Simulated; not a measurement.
Crystal: YbSi2.

```
Yb Si
1.0
     3.77100    0.00000    0.00000
    -1.88550    3.26578    0.00000
     0.00000    0.00000    4.09800
Yb Si
1 2
Direct
  0.00000 0.00000 0.00000
  0.66667 0.33333 0.50000
  0.33333 0.66667 0.50000
```

Base run:

| Property | Result |
| --- | --- |
| Program | unnamed code |
| Functional | LDA |
| Potentials or basis | built-in PAW |
| Cutoff | 420 eV |
| Density cutoff | 1680 eV |
| k mesh | 8 × 8 × 7 |
| Occupations | fermi-dirac, width 0.05 eV |
| Spin | collinear spin, ferromagnetic start |
| Starting moments | [1.0, 0.0, 0.0] μB |

Its results: band gap on the k mesh none (metal or under the smearing width); pressure 8.0 GPa; net moment 0.00 μB per cell.

Problem. After a change of settings the same cell gave: band gap on the k mesh none (metal or under the smearing width); pressure 11.3 GPa; net moment 0.00 μB per cell. Which change was it?
A. functional from LDA to r2SCAN; cutoff from 420 eV to 500 eV; density cutoff from 1680 eV to 2000 eV
B. functional from LDA to PBEsol; hubbard terms from none to Yb f U = 8 eV; hubbard projectors from none to ortho-atomic (the default)
C. functional from LDA to PBEsol

Solution. C.

PBEsol binds less tightly than LDA, so the same cell stands under more pressure.

Caveats: spin-orbit coupling is left out, which moves the levels of the heavy elements; without U or exact exchange the f levels are misplaced, which can close gaps and shift moments and volumes; the PAW data sets come from PBE, with cores solved anew for the run's functional, which leaves a small shift of forces and pressure.

Not every run made on this cell is shown here.

Cost: 10 timed runs behind this (inputs of 3 atoms) took 12 s to 2.9 min of wall time each (median 2.2 min), on 2 threads of Arm Neoverse V1 or Intel Xeon at 2.5 GHz (Skylake/Cascade Lake). Of these: LDA band structure, 12 s; r2SCAN band structure, 22 s. Launch command: `dft run input.yaml --threads 2 --pin off --max-ram 5632MiB --backend cpu --events-out ev --progress --plain --runs-dir out`. This isn't a like-for-like benchmark. The hosts were shared, and the program was a development build.
